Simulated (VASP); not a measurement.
TaAgO3: relaxation of cell and atoms with r2SCAN

TaAgO3:

```
Ta Ag O
1.0
     2.76109    1.59412    4.59809
    -2.76109    1.59412    4.59809
     0.00000   -3.18824    4.59809
Ta Ag O
2 2 6
Direct
  0.00028 0.00028 0.00028
  0.50028 0.50028 0.50028
  0.25047 0.25047 0.25047
  0.75047 0.75047 0.75047
  0.80962 0.69141 0.25042
  0.25042 0.80962 0.69141
  0.69141 0.25042 0.80962
  0.75042 0.19141 0.30962
  0.19141 0.30962 0.75042
  0.30962 0.75042 0.19141
```

```
Program                : VASP 6.6.1
Task                   : relaxation of cell and atoms
Functional             : r2SCAN
Potentials or basis    : VASP PAW PBE potentials, release 64 (Ta_pv, Ag, O)
Cutoff                 : 600 eV
k mesh                 : 6 × 6 × 6
Occupations            : gaussian, width 0.03 eV
Spin                   : no spin polarisation
Further INCAR settings : ALGO = Normal; EDIFF = 1e-07; IBRION = 2; EDIFFG = -0.005; NSW = 90; ISIF = 3
```

```json
{"Relaxed volume": "12.14 Å³/atom", "Relaxed cell": "a = 5.594 Å, b = 5.594 Å, c = 5.594 Å, α = 59.17°, β = 59.17°, γ = 59.17°", "Space group after relaxing (to 0.05 Å)": "R-3c (No. 167)", "Energy gained by relaxing": "0.0 meV/atom", "Ionic steps": "2", "Pressure after relaxing": "0.0 GPa", "Largest force after relaxing": "0.003 eV/Å", "Band gap on the k mesh": "2.24 eV, indirect (least direct gap 2.32 eV)"}
```

Forces on the atoms (eV/Å):
```
Ta   0.000  0.000  0.003
Ta   0.000  0.000  0.003
Ag   0.000  0.000 -0.002
Ag   0.000  0.000 -0.002
O    0.002 -0.002  0.000
O    0.000  0.003  0.000
O   -0.003 -0.001  0.000
O    0.003 -0.001  0.000
O   -0.002 -0.002  0.000
O    0.000  0.003  0.000
```

Stress tensor (GPa, compression positive):
```
 0.04  0.00  0.00
 0.00  0.04  0.00
 0.00  0.00 -0.06
```

Final structure:
```cif
data_structure
_symmetry_space_group_name_H-M 'P 1'
_symmetry_Int_Tables_number 1
_cell_length_a 5.5937
_cell_length_b 5.5937
_cell_length_c 5.5937
_cell_angle_alpha 59.170
_cell_angle_beta 59.170
_cell_angle_gamma 59.170
_cell_volume 121.42
loop_
_atom_site_label
_atom_site_type_symbol
_atom_site_fract_x
_atom_site_fract_y
_atom_site_fract_z
_atom_site_occupancy
Ta1 Ta 0.00030 0.00030 0.00030 1
Ta2 Ta 0.50030 0.50030 0.50030 1
Ag1 Ag 0.25046 0.25046 0.25046 1
Ag2 Ag 0.75046 0.75046 0.75046 1
O1 O 0.80961 0.69133 0.25050 1
O2 O 0.25050 0.80961 0.69133 1
O3 O 0.69133 0.25050 0.80961 1
O4 O 0.75050 0.19133 0.30961 1
O5 O 0.19133 0.30961 0.75050 1
O6 O 0.30961 0.75050 0.19133 1
```

Levels at points of the mesh, in eV from the valence-band top:
| k point | band 36 | band 37 | band 38 | band 39 | band 40 | band 41 | band 42 | band 43 | band 44 | band 45 |
| --- | --- | --- | --- | --- | --- | --- | --- | --- | --- | --- |
| (0.00, 0.00, 0.00) | -0.76 | -0.76 | -0.58 | -0.20 | -0.20 | 2.41 | 2.44 | 2.44 | 2.84 | 4.93 |
| (0.50, 0.00, 0.00) | -0.68 | -0.30 | -0.30 | -0.07 | -0.07 | 3.89 | 3.89 | 4.35 | 4.35 | 4.53 |
| (0.50, 0.50, 0.00) | -0.44 | -0.26 | -0.20 | -0.10 | -0.08 | 2.24 | 4.23 | 4.54 | 4.68 | 5.03 |
| (0.50, 0.50, 0.50) | -0.54 | -0.28 | -0.28 | -0.28 | -0.28 | 3.89 | 3.89 | 4.54 | 4.54 | 4.54 |

Run time: 7.3 min on 4 MPI ranks on Intel(R) Xeon(R) Platinum 8259CL CPU @ 2.50GHz (Skylake/Cascade Lake) (shared host), peak memory 0.5 GiB a rank.

Caveat: the PAW data sets were made with another functional, which shifts forces and pressure a little; spin-orbit coupling is left out, which moves the levels of the heavy elements. r2SCAN opens gaps a little over a GGA but as a rule still falls short of measured ones.
